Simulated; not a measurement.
**CuO: the effect of functional**

The system is CuO.

```
Cu O
1.0
     2.87950    0.00000    0.00000
     0.03907    2.87928    0.00000
     0.01750    0.01724    5.17634
Cu O
2 2
Direct
  0.00000 0.50000 0.00000
  0.50000 0.00000 0.50000
  0.99842 0.00167 0.74989
  0.00158 0.99833 0.25011
```

The cell comes from a database or a generator and needn't be the stable form of this composition.

Alike in all runs:

| Item | Value |
| --- | --- |
| Program | unnamed code |
| Task | band structure |
| Potentials or basis | all-electron LAPW, scalar-relativistic |
| Cutoff | 413 eV (chosen from the basis error) |
| Basis error allowed | 0.002 eV/atom |
| k mesh | 9 × 9 × 5 |
| Occupations | fermi-dirac, width 0.05 eV |
| Spin | no spin polarisation |

Q: One run gave: pressure -0.7 GPa. Which functional did it use?
A. PBEsol
B. LDA
C. r2SCAN

A: C.

```csv
functional,pressure (GPa)
PBEsol,-2.0
LDA,-8.3
r2SCAN,-0.7
```

Caveats: the run has no spin polarisation.

Wall-clock times with 4 atoms in the input: LDA band structure, 77 s; PBEsol band structure, 78 s; r2SCAN band structure, 87 s. They ran on 2 threads of Arm Neoverse V1. The times give a sense of scale, and aren't a controlled comparison. The hosts were shared with other jobs. The program was a development build.
